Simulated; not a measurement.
Crystal: SrNi2As2.

```
Sr As Ni
1.0
    -2.03663    2.03663    5.49560
     2.03663   -2.03663    5.49560
     2.03663    2.03663   -5.49560
Sr As Ni
1 2 2
Direct
  0.00000 0.00000 0.00000
  0.35473 0.35473 0.00000
  0.64527 0.64527 0.00000
  0.25000 0.75000 0.50000
  0.75000 0.25000 0.50000
```

The cell is a database's computed one.

Base run:

| Item | Value |
| --- | --- |
| Program | unnamed code |
| Functional | PBE |
| Potentials or basis | built-in PAW |
| Cutoff | 420 eV (not typed: the program's choice for these potentials) |
| k mesh | 8 × 8 × 8 |
| Occupations | fermi-dirac, width 0.05 eV |
| Spin | collinear spin, ferromagnetic start |
| Starting moments | [0.0, 0.0, 0.0, 0.75, 0.75] μB |
| Fixed moment | 1.5 μB |

Its results: pressure 3.1 GPa; site moments Sr +0.07; As +0.09; Ni +0.44 μB; largest force 0.575 eV/Å.

Q: The run is repeated on the same cell with these changes: fixed moment from 1.5 μB to 4 μB; moments at the start from [0.0, 0.0, 0.0, 0.75, 0.75] to [0.0, 0.0, 0.0, 2.0, 2.0]. What comes out?

A: Pressure 7.5 GPa; site moments Sr +0.17; As +0.29; Ni +1.08 μB; largest force 1.249 eV/Å.

Caveats: the total moment is fixed, so each spin has its own Fermi level; the thresholds are loose for stress; forces of over 1 eV/Å show positions far from the minimum, so gaps and moduli don't describe the material at rest (some runs).

Cost: of two timed runs behind this (PBE single point; inputs of 5 atoms), the shorter took 41 s of wall time and the longer 55 s, on 2 threads of Arm Neoverse N1. Launch command: `dft run input.yaml --threads 2 --pin off --max-ram 5632MiB --backend cpu --events-out ev --progress --plain --runs-dir out`. The hosts were shared with other jobs. The program was a development build.
